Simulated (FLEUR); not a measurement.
**Si under changes of volume**

One of the cells (20.126 Å³/atom); the others are scaled copies at fixed shape and fractional positions:

```
CELL_PARAMETERS angstrom
3.83132 0.00000 0.00000
-1.91566 3.31802 0.00000
0.00000 0.00000 6.33262
ATOMIC_POSITIONS crystal
Si 0.66667 0.33333 0.93699
Si 0.33333 0.66667 0.43699
Si 0.66667 0.33333 0.56301
Si 0.33333 0.66667 0.06301
```

This isn't the form of Si at room conditions, which is diamond.

* Program: FLEUR MaX-R8.1 (later development tree)
* Functional: PBEsol
* Potentials or basis: all-electron
* Basis: FLAPW
* Kmax: 4.9 1/bohr
* k mesh: 8 × 8 × 4
* Occupations: fermi-dirac, width 0.05 eV
* Spin: no spin polarisation

```tsv
volume (Å³/atom)	energy over the lowest point (meV/atom)	gap on the mesh (eV)
18.918	?	?
19.321	7.52	0.22
19.723	1.20	0.26
20.126	0.00	0.31
20.528	3.42	0.35
20.931	10.99	0.39
21.333	22.28	0.42
```

What does the run at 18.918 Å³/atom give?

Energy over the lowest point 19.52 meV/atom; gap on the mesh 0.17 eV.

Worked out: A Birch-Murnaghan fit of order 3 (a polynomial in V^(-2/3)) to the other rows has its minimum at 20.02 Å³/atom with B0 = V·E''(V) = 94 GPa and B' = 4.3 at fixed shape and positions, which overstates the stiffness. It gives 19.57 meV/atom at 18.918 Å³/atom, against the run's 19.52. A straight line through the other rows of the gap, of slope 2.06 eV per unit of ln V, extrapolates to 0.18 eV, against the run's 0.17.

Energies are extrapolated to zero smearing.

A mesh can miss the band edges.

Time and hardware: 7 timed runs behind this (PBEsol equation of state; inputs of 4 atoms) needed 58 to 84 s of wall time each (median 73 s), on 4 MPI ranks of Arm Neoverse V1. Launch command: `inpgen -f crystal.txt -profile fastHighL; mpirun -n 4 fleur_MPI -pe_per_kpt 1`. The hosts were shared with other jobs, which can slow a run.
